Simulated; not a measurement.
Input, command and steps of a relaxation.

```yaml
crystal:
  lattice:
    - [3.2912500517, 0.0, 0.0]
    - [-1.6456250259, 2.8503061549, 0.0]
    - [0.0, 0.0, 3.8630429876]
  atoms:
    - { symbol: "Y", position: [0.0, 0.0, 0.0] }
    - { symbol: B, position: [0.3333333333, 0.6666666667, 0.5] }
    - { symbol: B, position: [0.6666666667, 0.3333333333, 0.5] }
basis:
  ecutwfc: 420
kpoints:
  mp_grid: { grid: [15, 15, 12] }
hamiltonian:
  xc: pbe
scf:
  occupations: { method: gaussian, width: 0.1 }
output:
  forces: true
  stress: true
  eigenvalues: true
relax:
  adjacent_minimum: "off"
  f_tol: 0.01
  max_steps: 60
  cell: { stress_tol: 0.1 }
```

```bash
dft run input.yaml --threads 1 --pin off --max-ram 1331MiB --backend cpu --events-out ev --progress --plain --runs-dir out
```

All numbers below come from an electronic-structure code, DFT PBE, scalar-relativistic, plane waves, PAW.

Of 4 frames 3 are shown, positions in Å and forces in eV/Å; the SCF threshold varies from step to step. Steps run on the plane waves of an earlier cell, with a Pulay correction in the pressure. The basis is chosen afresh for the last frame, the zero of the energies, and at times for earlier ones too; energy and pressure step there, also at an unchanged geometry.

```xyz
3
Lattice="3.2912 0.0000 0.0000 -1.6456 2.8503 0.0000 0.0000 0.0000 3.8630" Properties=species:S:1:pos:R:3:forces:R:3 pbc="T T T" step=1 free_energy_over_end_meV_per_atom=0.03 pressure_GPa=0.22
Y     0.0000    0.0000    0.0000    0.0000    0.0000    0.0000
B     0.0000    1.9002    1.9315    0.0000    0.0000    0.0000
B     1.6456    0.9501    1.9315    0.0000    0.0000    0.0000
3
Lattice="3.2947 0.0000 0.0000 -1.6474 2.8533 0.0000 0.0000 0.0000 3.8587" Properties=species:S:1:pos:R:3:forces:R:3 pbc="T T T" step=2 free_energy_over_end_meV_per_atom=0.01 pressure_GPa=0.05
Y     0.0000    0.0000    0.0000    0.0000    0.0000    0.0000
B     0.0000    1.9022    1.9294    0.0000    0.0000    0.0000
B     1.6474    0.9511    1.9294    0.0000    0.0000    0.0000
3
Lattice="3.2948 0.0000 0.0000 -1.6474 2.8534 0.0000 0.0000 0.0000 3.8611" Properties=species:S:1:pos:R:3:forces:R:3 pbc="T T T" step=4 free_energy_over_end_meV_per_atom=0.00 pressure_GPa=-0.06
Y     0.0000    0.0000    0.0000    0.0000    0.0000    0.0000
B     0.0000    1.9023    1.9306    0.0000    0.0000    0.0000
B     1.6474    0.9511    1.9306    0.0000    0.0000    0.0000
```

The PBE cell relaxation behind this (3 atoms in its input) took 36 s of wall time on one thread (processor not recorded). The program was a development build.
